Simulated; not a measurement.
## Trial inputs on VN

The reference input for the program (plane-wave DFT with PAW):

```yaml
crystal:
  lattice:
    - [0.0, 2.062465, 2.062465]
    - [2.062465, 0.0, 2.062465]
    - [2.062465, 2.062465, 0.0]
  atoms:
    - { symbol: V, position: [0.0, 0.0, 0.0], spin: 2.0 }
    - { symbol: "N", position: [0.5, 0.5, 0.5] }
basis:
  ecutwfc: 420
kpoints:
  mp_grid: { grid: [6, 6, 6] }
hamiltonian:
  xc: pbe
scf:
  occupations: { method: gaussian, width: 0.1 }
  lower_state_search: "off"
output:
  forces: true
  stress: true
  eigenvalues: true
  populations: true
magnetization:
  spin_polarized: true
```

Command:

```bash
dft run input.yaml --threads 1 --pin off --max-ram 1331MiB --backend cpu --events-out ev --progress --plain --runs-dir out
```

The run converges in 26 SCF iterations on 16 irreducible k-points: pressure -0.80 GPa, no gap, cell moment 0.33 μB.

These settings were drawn at random to show what each does; none of the numbers is a converged property of the crystal. Each trial's input is given as a difference from the reference's; energies are extrapolated to zero smearing where there is one, and pressure is positive in compression.

Trial 1 (strained):

```diff
 crystal:
   lattice:
-    - [0.0, 2.062465, 2.062465]
-    - [2.062465, 0.0, 2.062465]
-    - [2.062465, 2.062465, 0.0]
+    - [0.0202682306, 2.152142583, 2.0808212813]
+    - [2.027305658, 0.068632317, 2.0324571949]
+    - [2.0979905385, 2.1744633771, -0.0020525635]
   atoms:
-    - { symbol: V, position: [0.0, 0.0, 0.0], spin: 2.0 }
+    - { symbol: V, position: [0.0, 0.0, 0.0], spin: 0.3 }
 basis:
-  ecutwfc: 420
+  ecutwfc: 170
+  ecutrho_ratio: 4
 hamiltonian:
-  xc: pbe
+  xc: pw92
```

The run converges in 18 SCF iterations on 112 irreducible k-points: pressure 1.56 GPa (unreliable at so low a cutoff), no gap, cell moment 0.00 μB. It warns that the cutoff lies under the recommended one, 420 eV for these potentials; that the starting moments were lost.

Trial 2 (volume scaled):

```diff
 crystal:
   lattice:
-    - [0.0, 2.062465, 2.062465]
-    - [2.062465, 0.0, 2.062465]
-    - [2.062465, 2.062465, 0.0]
+    - [0.0, 2.0896058098, 2.0896058098]
+    - [2.0896058098, 0.0, 2.0896058098]
+    - [2.0896058098, 2.0896058098, 0.0]
   atoms:
-    - { symbol: V, position: [0.0, 0.0, 0.0], spin: 2.0 }
+    - { symbol: V, position: [0.0, 0.0, 0.0], spin: 4.0 }
 basis:
-  ecutwfc: 420
+  ecutwfc: 500
 kpoints:
-  mp_grid: { grid: [6, 6, 6] }
+  mp_grid: { kspacing: 0.7 }
 hamiltonian:
-  xc: pbe
+  xc: r2scan
+  dispersion: d3bj
 scf:
+  max_iter: 99
 magnetization:
+  initial_magnetization: 5.5
+  spin_locking: { lock_magnetization: hard }
```

The run converges in 12 SCF iterations on 8 irreducible k-points: pressure 112 GPa, no gap, cell moment 5.50 μB. It warns that the dispersion damping is borrowed from another functional; that the state wasn't tested for a lower one; that the SCF threshold is loose for the stress.

Trial 3 (volume scaled):

```diff
 crystal:
   lattice:
-    - [0.0, 2.062465, 2.062465]
-    - [2.062465, 0.0, 2.062465]
-    - [2.062465, 2.062465, 0.0]
+    - [0.0, 2.0962819121, 2.0962819121]
+    - [2.0962819121, 0.0, 2.0962819121]
+    - [2.0962819121, 2.0962819121, 0.0]
   atoms:
-    - { symbol: V, position: [0.0, 0.0, 0.0], spin: 2.0 }
+    - { symbol: V, position: [0.0, 0.0, 0.0], spin: 0.3 }
 basis:
-  ecutwfc: 420
+  ecutwfc: 630
```

The run converges in 15 SCF iterations on 16 irreducible k-points: energy 18.3 meV per atom above the reference, pressure -14.11 GPa, no gap, cell moment 0.41 μB.

Trial 4:

```diff
 crystal:
   atoms:
-    - { symbol: V, position: [0.0, 0.0, 0.0], spin: 2.0 }
+    - { symbol: V, position: [0.0, 0.0, 0.0], spin: 0.3 }
 basis:
-  ecutwfc: 420
+  ecutwfc: "25 Ry"
+  precision: f64
 kpoints:
-  mp_grid: { grid: [6, 6, 6] }
+  mp_grid: { grid: [2, 1, 4] }
 hamiltonian:
-  xc: pbe
+  xc: pbesol
 scf:
-  occupations: { method: gaussian, width: 0.1 }
+  occupations: { method: fixed }
+  mixing: { preconditioner: kerker_dos }
+  eigensolver: { kind: davidson, full_accuracy: true }
+  max_iter: 88
```

The program refuses the input:

```text
Error: inconsistent input (scf.occupations.method, magnetization): a σ = 0 step fill (method: fixed, or a smearing width below the step floor) with no hard lock on the total moment puts the same N_el/2 bands in each spin channel, which gives a total moment of zero, but the starting moments sum to +0.3000 μB …
```

Next try, with these keys changed back:

```diff
 scf:
-  occupations: { method: fixed }
+  occupations: { method: gaussian, width: 0.1 }
```

The run converges in 22 SCF iterations on 6 irreducible k-points: pressure -0.71 GPa, no gap, cell moment 0.76 μB. It warns that the cutoff lies under the recommended one, 420 eV for these potentials; that the mesh lowers the symmetry.

Trial 5 (origin moved):

```diff
 crystal:
   atoms:
-    - { symbol: V, position: [0.0, 0.0, 0.0], spin: 2.0 }
-    - { symbol: "N", position: [0.5, 0.5, 0.5] }
+    - { symbol: V, position: [0.176, 0.69, 0.691], spin: 0.3 }
+    - { symbol: "N", position: [0.676, 1.19, 1.191] }
 basis:
-  ecutwfc: 420
+  ecutwfc: "16 Ha"
 kpoints:
-  mp_grid: { grid: [6, 6, 6] }
+  mp_grid: { kspacing: 1.4 }
 hamiltonian:
-  xc: pbe
+  xc: r2scan
+relax:
+  adjacent_minimum: "off"
+  f_tol: 0.03
+  max_steps: 30
+  cell: { fix: [volume] }
```

The program refuses the input:

```text
Error: inconsistent input (relax.cell.fix, crystal.symmetry): fixing [volume] (`angles` and `shape` written out) leaves nothing of the cell free to relax: remove `relax.cell` for a fixed-cell relaxation, or fix less. These quantities alone would leave part of the cell free, but the crystal's symmetry holds that part …
```

Next try, with these keys changed back:

```diff
 crystal:
   atoms:
-    - { symbol: V, position: [0.176, 0.69, 0.691], spin: 0.3 }
-    - { symbol: "N", position: [0.676, 1.19, 1.191] }
+    - { symbol: V, position: [0.0, 0.0, 0.0], spin: 0.3 }
+    - { symbol: "N", position: [0.5, 0.5, 0.5] }
```

The message stays the same; the change is kept.

Next try, with these keys changed back:

```diff
-relax:
-  adjacent_minimum: "off"
-  f_tol: 0.03
-  max_steps: 30
-  cell: { fix: [volume] }
```

The run converges in 14 SCF iterations on 3 irreducible k-points: pressure -6.04 GPa, gap on the sampled k-points 0.94 eV (the reference is a metal, so it comes from the sampling or the changed settings), cell moment 0.00 μB. It warns that the cutoff lies under the recommended one, 500 eV for these potentials; that the count of filled bands differs between k-points; that the starting moments were lost; that the state wasn't tested for a lower one.

Trial 6:

```diff
 crystal:
   atoms:
-    - { symbol: V, position: [0.0, 0.0, 0.0], spin: 2.0 }
+    - { symbol: V, position: [0.0, 0.0, 0.0], spin: 0.3 }
 hamiltonian:
+  dispersion: d3bj
 scf:
-  occupations: { method: gaussian, width: 0.1 }
+  occupations: { method: cold, width: 0.038 }
```

The run converges in 12 SCF iterations on 16 irreducible k-points: pressure -9.59 GPa, no gap, cell moment 0.31 μB. It warns that the state wasn't tested for a lower one.